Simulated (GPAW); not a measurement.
# InAs (F-43m) in GPAW: notebook

One crystal, InAs, is run at these levels: PBEsol, PBEsol+D3, PBEsol+D3(BJ), PBEsol+D3(BJ)+ATM, PBEsol+D4; tasks: relaxation of cell and atoms.

Program: GPAW 26.7.0. These are calculated values, not measurements. Logs are shortened: lines on timing, memory, paths and dates and some standing lists are left out, and cuts for length are marked. The log counts tension as positive stress, the text compression.

### Step 1. The crystal as given

The structure is cubic, space group F-43m (No. 216). Conventional cell: a = 6.036 Å, b = 6.036 Å, c = 6.036 Å, α = 90.00°, β = 90.00°, γ = 90.00°. In (site symmetry -43m) has 4 As at 2.61 Å as nearest neighbours. Around As (site symmetry -43m) lie 4 In at 2.61 Å.

### Step 2. Relaxation of cell and atoms, PBEsol

Contents of run.py:

```python
from ase import Atoms
from ase.filters import FrechetCellFilter
from ase.io import write
from ase.optimize import BFGS
from gpaw import GPAW, PW, setup_paths

setup_paths.insert(0, '.')

atoms = Atoms(['In', 'As'],
              cell=[[0.0, 3.018, 3.018],
                    [3.018, 0.0, 3.018],
                    [3.018, 3.018, 0.0]],
              scaled_positions=[[0.0, 0.0, 0.0],
                                [0.75, 0.75, 0.75]],
              pbc=True)

calc = GPAW(mode=PW(600),
            xc='PBEsol',
            kpts={'size': (8, 8, 8), 'gamma': True},
            occupations={'name': 'fermi-dirac', 'width': 0.05},
            nbands=18,
            convergence={'density': 1e-05, 'forces': 0.0001},
            maxiter=150,
            txt='gpaw.txt')
atoms.calc = calc
opt = BFGS(FrechetCellFilter(atoms), trajectory='relax.traj', logfile='-')
done = opt.run(fmax=0.02, steps=60)
calc.write('gs.gpw')
write('result.traj', atoms)
print('Converged:', done)
print('Cell:', atoms.cell.cellpar().round(4))
print('Volume:', round(atoms.get_volume(), 4))
print(atoms.get_scaled_positions().round(5))
```

Potentials or basis: PAW data sets generated in the run's folder for this functional, pw.

The run is started by

```bash
$ gpaw-setup -f PBEsol As In
$ OMP_NUM_THREADS=1 python run.py
```

gpaw.txt:

```text
__  _  _
 | _ |_)|_||  |
 |__||  | ||/\| - 26.7.0

Input parameters:
  mode=PW(ecut=600.0),
  convergence={'density': 1e-05, 'forces': 0.0001},
  kpts=MonkhorstPack(size=(8, 8, 8), gamma=True),
  maxiter=150,
  nbands=18,
  occupations=Occupations(name='fermi-dirac', width=0.05),
  xc=XC(name='PBEsol')

Diagonalizing LCAO Hamiltonian
Converting LCAO to pw mode

                     As

       In

Atoms  # Å, Bohr magnetons
|   | symbol |        x |        y |        z |    initial magnetic moments |
|---|--------|----------|----------|----------|-----------------------------|
| 0 |     In | 0.000000 | 0.000000 | 0.000000 | ( 0.0000,  0.0000,  0.0000) |
| 1 |     As | 4.527000 | 4.527000 | 4.527000 | ( 0.0000,  0.0000,  0.0000) |

Unit cell  # Å
| periodic |        x |        y |        z |  lengths |    angles |
|----------|----------|----------|----------|----------|-----------|
|      yes | 0.000000 | 3.018000 | 3.018000 | 4.268097 | 60.000000 |
|      yes | 3.018000 | 0.000000 | 3.018000 | 4.268097 | 60.000000 |
|      yes | 3.018000 | 3.018000 | 0.000000 | 4.268097 | 60.000000 |

Number of symmetries: 24
Symmetry operations  # r_c * U_cc + t_c -> r_c
|    | kind |            matrix            |
|----|------|------------------------------|
|  0 |  E   |  1, 0, 0,  0, 1, 0,  0, 0, 1 |
|  1 |  σ   |  1, 0, 0,  0, 0, 1,  0, 1, 0 |
|  2 |  σ   |  1, 0,-1,  0, 1,-1,  0, 0,-1 |
|  3 |  C3  |  1, 0,-1,  0, 0,-1,  0, 1,-1 |
|  4 |  C3  |  1,-1, 0,  0,-1, 1,  0,-1, 0 |
|  5 |  σ   |  1,-1, 0,  0,-1, 0,  0,-1, 1 |
|  6 |  σ   |  0, 1, 0,  1, 0, 0,  0, 0, 1 |
|  7 |  C3  |  0, 1, 0,  0, 0, 1,  1, 0, 0 |
|  8 |  C2  |  0, 1,-1,  1, 0,-1,  0, 0,-1 |
|  9 |  S4  |  0, 1,-1,  0, 0,-1,  1, 0,-1 |
| 10 |  C3  |  0, 0, 1,  1, 0, 0,  0, 1, 0 |
| 11 |  σ   |  0, 0, 1,  0, 1, 0,  1, 0, 0 |
| 12 |  S4  |  0, 0,-1,  1, 0,-1,  0, 1,-1 |
| 13 |  C3  |  0, 0,-1,  0, 1,-1,  1, 0,-1 |
| 14 |  S4  |  0,-1, 1,  1,-1, 0,  0,-1, 0 |
| 15 |  C2  |  0,-1, 1,  0,-1, 0,  1,-1, 0 |
| 16 |  C3  |  0,-1, 0,  1,-1, 0,  0,-1, 1 |
| 17 |  S4  |  0,-1, 0,  0,-1, 1,  1,-1, 0 |
| 18 |  S4  | -1, 1, 0, -1, 0, 1, -1, 0, 0 |
| 19 |  C3  | -1, 1, 0, -1, 0, 0, -1, 0, 1 |
| 20 |  C3  | -1, 0, 1, -1, 1, 0, -1, 0, 0 |
| 21 |  S4  | -1, 0, 1, -1, 0, 0, -1, 1, 0 |
| 22 |  σ   | -1, 0, 0, -1, 1, 0, -1, 0, 1 |
| 23 |  C2  | -1, 0, 0, -1, 0, 1, -1, 1, 0 |
[... 168 lines left out ...]
|------------|---------------|-----------|
|          0 |        -9.496 |     2.000 |
|        ... |               |           |
|          2 |        -9.496 |     2.000 |
|          3 |        -9.365 |     2.000 |
|          4 |        -9.365 |     2.000 |
|          5 |        -7.156 |     2.000 |
|          6 |         4.517 |     1.995 |
|          7 |         4.768 |     1.435 |
[... 8 lines left out ...]
|         16 |        15.142 |     0.000 |
|         17 |        15.142 |     0.000 |

No gap
No difference between direct/indirect transitions

Stress tensor  # eV/Ang^3
|         x |         y |         z |
|-----------|-----------|-----------|
| -0.008162 | -0.000000 |  0.000000 |
| -0.000000 | -0.008162 |  0.000000 |
|  0.000000 |  0.000000 | -0.008162 |

Forces  # eV/Ang
|       x |       y |       z |
|---------|---------|---------|
| 0.00000 | 0.00000 | 0.00000 |  # In   0
| 0.00000 | 0.00000 | 0.00000 |  # As   1

Interpolating wave functions to new cell

                     As

       In

Atoms  # Å, Bohr magnetons
|   | symbol |        x |        y |        z |    initial magnetic moments |
|---|--------|----------|----------|----------|-----------------------------|
| 0 |     In | 0.000000 | 0.000000 | 0.000000 | ( 0.0000,  0.0000,  0.0000) |
| 1 |     As | 4.534261 | 4.534261 | 4.534261 | ( 0.0000,  0.0000,  0.0000) |

Unit cell  # Å
| periodic |         x |         y |         z |  lengths |    angles |
|----------|-----------|-----------|-----------|----------|-----------|
|      yes | -0.000000 |  3.022841 |  3.022841 | 4.274942 | 60.000000 |
|      yes |  3.022841 | -0.000000 |  3.022841 | 4.274942 | 60.000000 |
|      yes |  3.022841 |  3.022841 | -0.000000 | 4.274942 | 60.000000 |

Number of symmetries: 24
Symmetry operations  # r_c * U_cc + t_c -> r_c
|    | kind |            matrix            |
|----|------|------------------------------|
|  0 |  E   |  1, 0, 0,  0, 1, 0,  0, 0, 1 |
|  1 |  σ   |  1, 0, 0,  0, 0, 1,  0, 1, 0 |
|  2 |  σ   |  1, 0,-1,  0, 1,-1,  0, 0,-1 |
|  3 |  C3  |  1, 0,-1,  0, 0,-1,  0, 1,-1 |
|  4 |  C3  |  1,-1, 0,  0,-1, 1,  0,-1, 0 |
|  5 |  σ   |  1,-1, 0,  0,-1, 0,  0,-1, 1 |
|  6 |  σ   |  0, 1, 0,  1, 0, 0,  0, 0, 1 |
|  7 |  C3  |  0, 1, 0,  0, 0, 1,  1, 0, 0 |
|  8 |  C2  |  0, 1,-1,  1, 0,-1,  0, 0,-1 |
|  9 |  S4  |  0, 1,-1,  0, 0,-1,  1, 0,-1 |
| 10 |  C3  |  0, 0, 1,  1, 0, 0,  0, 1, 0 |
| 11 |  σ   |  0, 0, 1,  0, 1, 0,  1, 0, 0 |
| 12 |  S4  |  0, 0,-1,  1, 0,-1,  0, 1,-1 |
| 13 |  C3  |  0, 0,-1,  0, 1,-1,  1, 0,-1 |
| 14 |  S4  |  0,-1, 1,  1,-1, 0,  0,-1, 0 |
| 15 |  C2  |  0,-1, 1,  0,-1, 0,  1,-1, 0 |
| 16 |  C3  |  0,-1, 0,  1,-1, 0,  0,-1, 1 |
| 17 |  S4  |  0,-1, 0,  0,-1, 1,  1,-1, 0 |
| 18 |  S4  | -1, 1, 0, -1, 0, 1, -1, 0, 0 |
| 19 |  C3  | -1, 1, 0, -1, 0, 0, -1, 0, 1 |
| 20 |  C3  | -1, 0, 1, -1, 1, 0, -1, 0, 0 |
| 21 |  S4  | -1, 0, 1, -1, 0, 0, -1, 1, 0 |
| 22 |  σ   | -1, 0, 0, -1, 1, 0, -1, 0, 1 |
| 23 |  C2  | -1, 0, 0, -1, 0, 1, -1, 1, 0 |
[... 166 lines left out ...]
|------------|---------------|-----------|
|          0 |        -9.536 |     2.000 |
|        ... |               |           |
|          2 |        -9.536 |     2.000 |
|          3 |        -9.407 |     2.000 |
|          4 |        -9.407 |     2.000 |
|          5 |        -7.175 |     2.000 |
|          6 |         4.442 |     1.997 |
|          7 |         4.718 |     1.437 |
[... 8 lines left out ...]
|         16 |        15.084 |     0.000 |
|         17 |        15.084 |     0.000 |

No gap
No difference between direct/indirect transitions

Stress tensor  # eV/Ang^3
|         x |         y |         z |
|-----------|-----------|-----------|
| -0.006301 |  0.000000 | -0.000000 |
|  0.000000 | -0.006301 | -0.000000 |
| -0.000000 | -0.000000 | -0.006301 |

Forces  # eV/Ang
|       x |        y |       z |
|---------|----------|---------|
| 0.00000 | -0.00000 | 0.00000 |  # In   0
| 0.00000 |  0.00000 | 0.00000 |  # As   1

Interpolating wave functions to new cell

                     As

       In

Atoms  # Å, Bohr magnetons
|   | symbol |        x |        y |        z |    initial magnetic moments |
|---|--------|----------|----------|----------|-----------------------------|
| 0 |     In | 0.000000 | 0.000000 | 0.000000 | ( 0.0000,  0.0000,  0.0000) |
| 1 |     As | 4.559466 | 4.559466 | 4.559466 | ( 0.0000,  0.0000,  0.0000) |

Unit cell  # Å
| periodic |         x |        y |        z |  lengths |    angles |
|----------|-----------|----------|----------|----------|-----------|
|      yes | -0.000000 | 3.039644 | 3.039644 | 4.298706 | 60.000000 |
|      yes |  3.039644 | 0.000000 | 3.039644 | 4.298706 | 60.000000 |
|      yes |  3.039644 | 3.039644 | 0.000000 | 4.298706 | 60.000000 |

Number of symmetries: 24
Symmetry operations  # r_c * U_cc + t_c -> r_c
|    | kind |            matrix            |
|----|------|------------------------------|
|  0 |  E   |  1, 0, 0,  0, 1, 0,  0, 0, 1 |
|  1 |  σ   |  1, 0, 0,  0, 0, 1,  0, 1, 0 |
|  2 |  σ   |  1, 0,-1,  0, 1,-1,  0, 0,-1 |
|  3 |  C3  |  1, 0,-1,  0, 0,-1,  0, 1,-1 |
|  4 |  C3  |  1,-1, 0,  0,-1, 1,  0,-1, 0 |
|  5 |  σ   |  1,-1, 0,  0,-1, 0,  0,-1, 1 |
|  6 |  σ   |  0, 1, 0,  1, 0, 0,  0, 0, 1 |
|  7 |  C3  |  0, 1, 0,  0, 0, 1,  1, 0, 0 |
|  8 |  C2  |  0, 1,-1,  1, 0,-1,  0, 0,-1 |
|  9 |  S4  |  0, 1,-1,  0, 0,-1,  1, 0,-1 |
| 10 |  C3  |  0, 0, 1,  1, 0, 0,  0, 1, 0 |
| 11 |  σ   |  0, 0, 1,  0, 1, 0,  1, 0, 0 |
| 12 |  S4  |  0, 0,-1,  1, 0,-1,  0, 1,-1 |
| 13 |  C3  |  0, 0,-1,  0, 1,-1,  1, 0,-1 |
| 14 |  S4  |  0,-1, 1,  1,-1, 0,  0,-1, 0 |
| 15 |  C2  |  0,-1, 1,  0,-1, 0,  1,-1, 0 |
| 16 |  C3  |  0,-1, 0,  1,-1, 0,  0,-1, 1 |
| 17 |  S4  |  0,-1, 0,  0,-1, 1,  1,-1, 0 |
| 18 |  S4  | -1, 1, 0, -1, 0, 1, -1, 0, 0 |
| 19 |  C3  | -1, 1, 0, -1, 0, 0, -1, 0, 1 |
| 20 |  C3  | -1, 0, 1, -1, 1, 0, -1, 0, 0 |
| 21 |  S4  | -1, 0, 1, -1, 0, 0, -1, 1, 0 |
| 22 |  σ   | -1, 0, 0, -1, 1, 0, -1, 0, 1 |
| 23 |  C2  | -1, 0, 0, -1, 0, 1, -1, 1, 0 |
[... 167 lines left out ...]
|------------|---------------|-----------|
|          0 |        -9.674 |     2.000 |
|        ... |               |           |
|          2 |        -9.674 |     2.000 |
|          3 |        -9.552 |     2.000 |
|          4 |        -9.552 |     2.000 |
|          5 |        -7.240 |     2.000 |
|          6 |         4.187 |     1.999 |
|          7 |         4.546 |     1.446 |
[... 8 lines left out ...]
|         16 |        14.883 |     0.000 |
|         17 |        14.883 |     0.000 |

No gap
No difference between direct/indirect transitions

Stress tensor  # eV/Ang^3
|         x |         y |         z |
|-----------|-----------|-----------|
| -0.000175 |  0.000000 | -0.000000 |
|  0.000000 | -0.000175 | -0.000000 |
| -0.000000 | -0.000000 | -0.000175 |

Forces  # eV/Ang
|       x |        y |       z |
|---------|----------|---------|
| 0.00000 |  0.00000 | 0.00000 |  # In   0
| 0.00000 | -0.00000 | 0.00000 |  # As   1

# Writing to gs.gpw (mode='')
```

Wall time 46 s (1 thread of Arm Neoverse V1, shared host); peak memory 0.2 GiB.

Results:

* Free energy: -8.7214 eV
* Relaxed volume: 28.08 Å³/atom
* Relaxed cell: a = 4.299 Å, b = 4.299 Å, c = 4.299 Å, α = 60.00°, β = 60.00°, γ = 60.00°
* Space group after relaxing (to 0.05 Å): F-43m (No. 216)
* Energy gained by relaxing: 2.6 meV/atom
* Ionic steps: 3
* Pressure after relaxing: 0.0 GPa
* Band gap on the k mesh: none (metal or under the smearing width)

Step by step:
```tsv
step	energy change (eV)	largest force (eV/Å)	pressure (GPa)	volume (Å³)
1	0.0000	0.0000	1.31	54.98
2	-0.0020	0.0000	1.01	55.24
3	-0.0051	0.0000	0.03	56.17
```

Final structure:
```cif
data_structure
_symmetry_space_group_name_H-M 'P 1'
_symmetry_Int_Tables_number 1
_cell_length_a 4.2987
_cell_length_b 4.2987
_cell_length_c 4.2987
_cell_angle_alpha 60.000
_cell_angle_beta 60.000
_cell_angle_gamma 60.000
_cell_volume 56.17
loop_
_atom_site_label
_atom_site_type_symbol
_atom_site_fract_x
_atom_site_fract_y
_atom_site_fract_z
_atom_site_occupancy
In1 In 0.00000 0.00000 0.00000 1
As1 As 0.75000 0.75000 0.75000 1
```

Levels at points of the mesh, in eV from the Fermi level:
```tsv
k point	band 5	band 6	band 7	band 8	band 9	band 10	band 11	band 12	band 13	band 14
(0.00, 0.00, 0.00)	-14.15	-11.83	-0.41	-0.05	-0.05	-0.05	3.79	3.79	3.79	7.26
(0.50, 0.50, 0.00)	-14.12	-9.86	-5.85	-2.35	-2.35	1.42	1.94	8.93	9.05	9.05
(0.50, 0.50, 0.50)	-14.14	-10.39	-5.78	-1.03	-1.03	0.80	4.56	4.56	6.66	8.79
```

Caveat: the real-space grid changes only in steps as the cell moves. Zero-point motion and thermal expansion aren't in these numbers.

### Step 3. Relaxation of cell and atoms, PBEsol+D3

run.py: that of step 2 with these lines changed.

```diff
@@ -1,2 +1,3 @@
 from ase import Atoms
+from ase.calculators.mixing import SumCalculator
 from ase.filters import FrechetCellFilter
@@ -4,2 +5,3 @@
 from ase.optimize import BFGS
+from dftd3.ase import DFTD3
 from gpaw import GPAW, PW, setup_paths
@@ -24,3 +26,3 @@
             txt='gpaw.txt')
-atoms.calc = calc
+atoms.calc = SumCalculator([calc, DFTD3(method='pbesol', damping='d3zero')])
 opt = BFGS(FrechetCellFilter(atoms), trajectory='relax.traj', logfile='-')
```

Potentials or basis: PAW data sets generated in the run's folder for this functional, pw.

The run is started by

```bash
$ gpaw-setup -f PBEsol As In
$ OMP_NUM_THREADS=1 python run.py
```

gpaw.txt:

```text
__  _  _
 | _ |_)|_||  |
 |__||  | ||/\| - 26.7.0

Input parameters:
  mode=PW(ecut=600.0),
  convergence={'density': 1e-05, 'forces': 0.0001},
  kpts=MonkhorstPack(size=(8, 8, 8), gamma=True),
  maxiter=150,
  nbands=18,
  occupations=Occupations(name='fermi-dirac', width=0.05),
  xc=XC(name='PBEsol')

Diagonalizing LCAO Hamiltonian
Converting LCAO to pw mode

                     As

       In

Atoms  # Å, Bohr magnetons
|   | symbol |        x |        y |        z |    initial magnetic moments |
|---|--------|----------|----------|----------|-----------------------------|
| 0 |     In | 0.000000 | 0.000000 | 0.000000 | ( 0.0000,  0.0000,  0.0000) |
| 1 |     As | 4.527000 | 4.527000 | 4.527000 | ( 0.0000,  0.0000,  0.0000) |

Unit cell  # Å
| periodic |        x |        y |        z |  lengths |    angles |
|----------|----------|----------|----------|----------|-----------|
|      yes | 0.000000 | 3.018000 | 3.018000 | 4.268097 | 60.000000 |
|      yes | 3.018000 | 0.000000 | 3.018000 | 4.268097 | 60.000000 |
|      yes | 3.018000 | 3.018000 | 0.000000 | 4.268097 | 60.000000 |

[... 425 lines left out ...]
Energy contributions relative to reference atoms: (reference = -221362.052302)

Energy contributions:
  Kinetic:          24.319865
  Coulomb:         -22.447314
  Zero:              0.130934
  External:          0.000000
  Xc:              -10.719471
  Entropy:          -0.000532
  Spinorbit:         0.000000
  ----------------------------
  Free energy:      -8.716518
  Extrapolated:     -8.716252

dipole moment: (-17.156057, -17.156057, -17.156057)  # |e|*Ang

Fermi level: 4.810
Eigenvalues  # (at kpt = [0.000, 0.000, 0.000])
| band index |      eig [eV] | occ [0-2] |
|------------|---------------|-----------|
|          0 |        -9.500 |     2.000 |
|        ... |               |           |
|          2 |        -9.500 |     2.000 |
|          3 |        -9.369 |     2.000 |
|          4 |        -9.369 |     2.000 |
|          5 |        -7.158 |     2.000 |
|          6 |         4.510 |     1.995 |
|          7 |         4.764 |     1.435 |
[... 8 lines left out ...]
|         16 |        15.137 |     0.000 |
|         17 |        15.137 |     0.000 |

No gap
No difference between direct/indirect transitions

Stress tensor  # eV/Ang^3
|         x |         y |         z |
|-----------|-----------|-----------|
| -0.007991 |  0.000000 |  0.000000 |
|  0.000000 | -0.007991 |  0.000000 |
|  0.000000 |  0.000000 | -0.007991 |

Forces  # eV/Ang
|        x |        y |        z |
|----------|----------|----------|
| -0.00000 | -0.00000 | -0.00000 |  # In   0
|  0.00000 |  0.00000 |  0.00000 |  # As   1

# Writing to gs.gpw (mode='')
```

stdout:

```text
Step          Energy          fmax
BFGS:    0       -9.071648        0.020548
BFGS:    1       -9.071667        0.016049
Converged: True
Cell: [ 4.2687  4.2687  4.2687 60.     60.     60.    ]
Volume: 55.0021
[[0.   0.   0.  ]
 [0.75 0.75 0.75]]
```

Run time: 30 s. Hardware: 1 thread of Arm Neoverse V1, shared host; peak memory 0.19 GiB.

What came out:

- Free energy: -9.0719 eV
- Relaxed volume: 27.50 Å³/atom
- Relaxed cell: a = 4.269 Å, b = 4.269 Å, c = 4.269 Å, α = 60.00°, β = 60.00°, γ = 60.00°
- Space group after relaxing (to 0.05 Å): F-43m (No. 216)
- Energy gained by relaxing: 0.0 meV/atom
- Ionic steps: 2
- Pressure after relaxing: 0.1 GPa
- Band gap on the k mesh: none (metal or under the smearing width)
- Dispersion energy per atom: -0.178 eV

Final structure:
```
In As
1.0
     0.00000    3.01844    3.01844
     3.01844    0.00000    3.01844
     3.01844    3.01844    0.00000
In As
1 1
Direct
  0.00000 0.00000 0.00000
  0.75000 0.75000 0.75000
```

Caveat: the real-space grid changes only in steps as the cell moves; pairwise dispersion overbinds metals, which lowers pressure and volume.

(Continued in part 2 of 2.)
